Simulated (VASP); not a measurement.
NaHO, 18 atoms in the cell. The structure is trigonal, space group R3m (No. 160). Conventional cell: a = 3.811 Å, b = 3.811 Å, c = 7.622 Å, α = 90.00°, β = 90.00°, γ = 120.00°. Around Na (site symmetry 3m) lie 3 H at 2.26 Å and 3 O at 2.44 Å. Around H (site symmetry 3m) lie 1 O at 0.97 Å. Around O (site symmetry 3m) lie 1 H at 0.97 Å. The cell comes from a database or a generator and needn't be the stable form of this composition. The cell isn't the ideal one: the relaxed cell repeated 6 times, on the trajectory's mesh.

| Quantity | Value |
| --- | --- |
| Program | VASP 6.6.1 |
| Task | single point |
| Functional | PBE |
| Potentials or basis | VASP PAW PBE potentials, release 64 (Na_pv, H, O) |
| Cutoff | 520 eV |
| k mesh | 2 × 2 × 2, shifted |
| Occupations | gaussian, width 0.1 eV |
| Spin | no spin polarisation |
| Dipole correction | no |
| Further INCAR settings | LREAL = Auto; ALGO = Normal; EDIFF = 1e-07; NBANDS = 57; ISYM = 0 |

Potentials or basis: VASP PAW PBE potentials, release 64 (Na_pv, H, O).

Launch:

```console
$ cat potpaw_PBE.64/Na_pv/POTCAR potpaw_PBE.64/H/POTCAR potpaw_PBE.64/O/POTCAR > POTCAR
$ mpirun -np 1 vasp_std > vasp.out
```

Hardware: 1 thread of Intel(R) Xeon(R) 6975P-C (Granite Rapids), with other jobs on the host.

Problem. How long does it take, and how much memory?

Solution. Run time: 66 s on 1 thread of Intel(R) Xeon(R) 6975P-C (Granite Rapids), on a shared host, peak memory 0.32 GiB. Counts: scf iterations 16, k points 8.
